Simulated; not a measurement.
**ScPd$_{3}$: do energies and stresses tell the same story?**

Level of theory: DFT PBE, scalar-relativistic, plane waves, PAW.

Plane waves to 420 eV, a k mesh through Γ of 10×10×10 on the computed 4-atom cell and Gaussian smearing (0.10 eV); no spin polarisation.

Relaxed cell: Pm-3m, a = 4.008 Å, b = 4.008 Å, c = 4.008 Å, α = 90.00°, β = 90.00°, γ = 90.00°, 4 atoms in the primitive cell. Whether it is the stable form of this composition wasn't checked.

Energies at zero smearing and pressures from the stress tensor, at volumes with shape and atoms relaxed:
```csv
V (Å³/atom),E − E(first) (meV/atom),P (GPa)
14.160,0.00,25.32
14.643,-63.77,17.20
15.125,-105.13,10.41
15.608,-127.77,4.74
16.091,-134.78,0.00
16.574,-128.69,-3.97
17.056,-111.62,-7.30
17.700,-74.80,-10.90
```

Problem. Check P = −dE/dV between neighbouring volumes, and get the bulk modulus from the pressures alone.

Solution. With 1 eV/Å³ = 160.2 GPa:
```tsv
middle V (Å³/atom)	−ΔE/ΔV (GPa)	mean P (GPa)
14.401	21.166	21.262
14.884	13.727	13.806
15.367	7.514	7.578
15.850	2.326	2.372
16.332	-2.020	-1.987
16.815	-5.667	-5.638
17.378	-9.165	-9.101
```

The two differ by 0.10 GPa at most. The mean of two end pressures misses the average over a step by about ΔV² P″/12, up to 0.12 GPa here; with that taken off 0.03 GPa remains. The stress is the derivative of the free energy, not of the energy at zero smearing, and with free energies 0.00 GPa remains. Around V = 16.091 Å³/atom, the two neighbours give B = −V ΔP/ΔV = 16.091 × 8.72 / 0.965 = 145.3 GPa, against B0 = 144.5 GPa from the Birch–Murnaghan fit of the energies.

Wall times with 4 atoms in the input, where recorded: PBE single point (8 runs), 6.2 to 38 s each; PBE cell relaxation, 42 s. They ran on one thread (processor not recorded). Each time covers all that its run computed. The program was a development build.
